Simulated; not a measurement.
# An input for LiInSi₂O₆

```yaml
crystal:
  lattice:
    - [4.9035, -4.5275, 0.0]
    - [4.9035, 4.5275, 0.0]
    - [-1.884286291, 0.0, 5.0424353415]
  atoms:
    - { symbol: Li, position: [0.7574381722, 0.2425618278, 0.25] }
    - { symbol: Li, position: [0.2425618278, 0.7574381722, 0.75] }
    - { symbol: In, position: [0.1094287924, 0.8905712076, 0.25] }
    - { symbol: In, position: [0.8905712076, 0.1094287924, 0.75] }
    - { symbol: Si, position: [0.2183489623, 0.3879429774, 0.2798885681] }
    - { symbol: Si, position: [0.6120570226, 0.7816510377, 0.2201114319] }
    - { symbol: Si, position: [0.7816510377, 0.6120570226, 0.7201114319] }
    - { symbol: Si, position: [0.3879429774, 0.2183489623, 0.7798885681] }
    - { symbol: O, position: [0.0396919736, 0.2069034281, 0.1650732385] }
    - { symbol: O, position: [0.7930965719, 0.9603080264, 0.3349267615] }
    - { symbol: O, position: [0.9603080264, 0.7930965719, 0.8349267615] }
    - { symbol: O, position: [0.2069034281, 0.0396919736, 0.6650732385] }
    - { symbol: O, position: [0.12906357, 0.6173132557, 0.3776494571] }
    - { symbol: O, position: [0.3826867443, 0.87093643, 0.1223505429] }
    - { symbol: O, position: [0.87093643, 0.3826867443, 0.6223505429] }
    - { symbol: O, position: [0.6173132557, 0.12906357, 0.8776494571] }
    - { symbol: O, position: [0.330089311, 0.3820215415, 0.0386336003] }
    - { symbol: O, position: [0.6179784585, 0.669910689, 0.4613663997] }
    - { symbol: O, position: [0.669910689, 0.6179784585, 0.9613663997] }
    - { symbol: O, position: [0.3820215415, 0.330089311, 0.5386336003] }
kpoints:
  mp_grid: { grid: [0, 4, 4] }
scf:
  occupations: { method: fermi_dirac, width: 0.02 }
  max_iter: 75
hamiltonian:
  xc: pbe
  pseudopotentials: { kind: paw }
output:
  forces: true
  stress: true
  populations: true
  efg:
    quadrupole_moments_barn: { Li: -0.0401, In: 0.772, O: -0.02558 }
    contact_densities: true
```

```sh
dft run input.yaml --threads 4 --pin off --max-ram 8192MiB --backend cpu --events-out ev --progress --plain --runs-dir out
```

(1) What happens when this input is run?

## Answers

(1) The program refused the input. The input holds a mesh with a zero. The program says:

```
Error: invalid value for `kpoints.mp_grid.grid`: each dimension must be in 1..=255
```

Against a sound input the change was `kpoints.mp_grid.grid`: [4, 4, 4] → [0, 4, 4]; `scf.max_iter`: not typed → 75.

With the sound settings the run converges and gives V_zz (10²¹ V/m²) Li -0.27 (η 0.21), In -3.60 (η 0.41), Si -2.61 (η 0.48), O9 -5.65 (η 0.79), O13 7.13 (η 0.36), O17 9.21 (η 0.19); a site carries the number of its first atom in the input. These hold for the positions as typed, which a relaxation reached. At this cell the principal stresses reach 5 GPa in size with PBE, which can matter for small gradients. Without spin–orbit coupling (the program notes it for In) the gradients can shift by some per cent, and by up to a factor of two, as the program warns. With these PAW files V_zz is typically within 2 to 3 % of all-electron values, but misses above 10 % occur on Li.
